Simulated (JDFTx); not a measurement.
The system is NbB2.

```
Nb B
1.0
     3.08600    0.00000    0.00000
    -1.54300    2.67255    0.00000
     0.00000    0.00000    3.30600
Nb B
1 2
Direct
  0.00000 0.00000 0.00000
  0.66667 0.33333 0.50000
  0.33333 0.66667 0.50000
```

- Program: JDFTx 1.7.0 (patched build)
- Task: single point
- Functional: PBE
- Potentials or basis: PseudoDojo-SR-PBE-0.5-standard
- Cutoff: 1116 eV
- Density cutoff: 4463 eV
- k mesh: 10 × 10 × 8
- Occupations: fermi-dirac, width 0.05 eV
- Spin: no spin polarisation

On this cell: pressure 6.4 GPa; largest force under 0.003 eV/Å; band gap on the k mesh none (metal or under the smearing width).

The same run follows on a disturbed copy (atoms moved at random, drawn with an rms of 0.05 Å):

```xyz
3
Lattice="3.0860 0.0000 0.0000 -1.5430 2.6726 0.0000 0.0000 0.0000 3.3060" Properties=species:S:1:pos:R:3 pbc="T T T"
Nb    0.0032   -0.0156    0.0345
B     1.5285    0.8822    1.6358
B     0.0390    1.7519    1.7127
```

What changes?

The energy (extrapolated to zero smearing) moves by +13.9 meV/atom; pressure 7.0 GPa; largest force 0.939 eV/Å; band gap on the k mesh none (metal or under the smearing width).

Forces on the atoms (eV/Å):
```
Nb   0.104 -0.039 -0.209
B    0.682 -0.300  0.572
B   -0.786  0.339 -0.363
```

Stress tensor (GPa, compression positive):
```
 7.30 -0.14  0.10
-0.14  7.05 -0.03
 0.10 -0.03  6.55
```

Caveats: forces may be off by hundredths of an eV/Å; the empty levels aren't tightly converged.

Cost: of two timed runs behind this (PBE single point; inputs of 3 atoms), the shorter took 80 s of wall time and the longer 7.8 min, on one thread of Arm Neoverse V2. Launch command: `jdftx -c 1 -i NbB2.in -o NbB2.out`. The hosts were shared, so the times are rough.
